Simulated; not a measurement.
LaZn, DFT, PBE, PAW with the program's default frozen-core files, scalar-relativistic, run on 1 thread of Intel(R) Xeon(R) Platinum 8259CL CPU @ 2.50GHz (Skylake/Cascade Lake) on a shared host.

The cell is COD entry 9008827, as deposited and not checked against the literature; nothing was relaxed. The listed cell was then made from it by scaling, straining or moving an atom.

Command: `dft run input.yaml --threads 1 --pin off --max-ram 2048MiB --backend cpu --events-out ev --progress --plain --runs-dir out`

```yaml
crystal:
  lattice:
    - [3.6993181115, 0.0, 0.0]
    - [0.0, 3.6993181115, 0.0]
    - [0.0, 0.0, 3.6993181115]
  atoms:
    - { symbol: La, position: [0.5, 0.5, 0.5] }
    - { symbol: Zn, position: [0.0, 0.0, 0.0] }
kpoints:
  mp_grid: { grid: [9, 9, 9] }
scf:
  occupations: { method: fermi_dirac, width: 0.05 }
hamiltonian:
  xc: pbe
  pseudopotentials: { kind: paw }
output:
  forces: true
  stress: true
  eigenvalues: true
  efg: { contact_densities: true }
  write_density: true
  write_potential: true
  elf: true
  volumetric_format: npy
```

Q: How large is the problem that the program sets up?

A: 35 irreducible k-points, 1021 plane waves at Γ, 16 bands.

Q: Estimate the wall time and the peak memory.

A: 6.1 s of wall time for 7 SCF iterations, with a peak of 0.48 GiB. Times on shared machines scatter by tens of per cent.

Q: And the same cell and mesh by all-electron LAPW, asked for forces, stress, eigenvalues, on the same hardware?

A: 10 s, peak memory 0.34 GiB.

Q: And the same cell and mesh by all-electron PAW (datasets made for this crystal), asked for forces, stress, eigenvalues, efg, on the same hardware?

A: 13 s, peak memory 0.53 GiB.
